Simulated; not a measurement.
CsO: energy along a strain

CsO, Immm, a = 4.322 Å, b = 6.430 Å, c = 7.517 Å (as given, not relaxed at this level: 0.6 GPa, forces to 0.66 eV/Å). The structure is a COD entry; whether it is the stable form wasn't checked. The program: PBE, PAW, 420 eV, Γ-centred 8×8×8 mesh on 4 atoms, Gaussian smearing 0.05 eV; no spin polarisation. Cell vectors (Å): -2.161 3.215 3.759; 2.161 -3.215 3.759; 2.161 3.215 -3.759. The cell is strained by x per cent times the pattern (1 -1 0 0 0 0) in the order xx yy zz yz xz xy (engineering shears), with fractional coordinates held. y is the free energy over the start, V0 = 26.113 Å³/atom.

```tsv
x (%)	y (meV/atom)
-6.00	?
-4.50	23.19
-3.00	12.08
-1.50	4.32
0.00	0.00
1.50	-0.78
3.00	2.17
4.50	9.07
5.25	14.08
6.00	20.19
```

**Question.** Fit y = c1 x + c2 x² + c3 x³ to the other rows, get the stiffness along the pattern, and predict the missing energy.

**Answer.** Least squares on the rows shown. y = −1.7387 x + 0.79654 x² + 0.0088207 x³. The clamped-ion stiffness p·C·p = 2 × 7.965 eV × 160.2 / 26.113 Å³ = 98 GPa (second derivative at the start, which stands under stress). At x = -6.00 the fit asked for gives 37.20 meV/atom. The run gave 37.62 meV/atom, so the fit is 0.42 meV/atom too low, 1.1 % of the span of the series, against an rms of 0.04 meV/atom on the fitted rows. The row lies outside the fitted range. With a term in x⁴ added, a fit to the same known rows predicts 37.64 meV/atom, so most of the miss is curvature that the known rows already hold.

Run times: 9 of the runs behind this (PBE single point; inputs of 4 atoms) took 10 to 12 s of wall time each (median 11 s), on one thread (processor not recorded). The program was a development build.
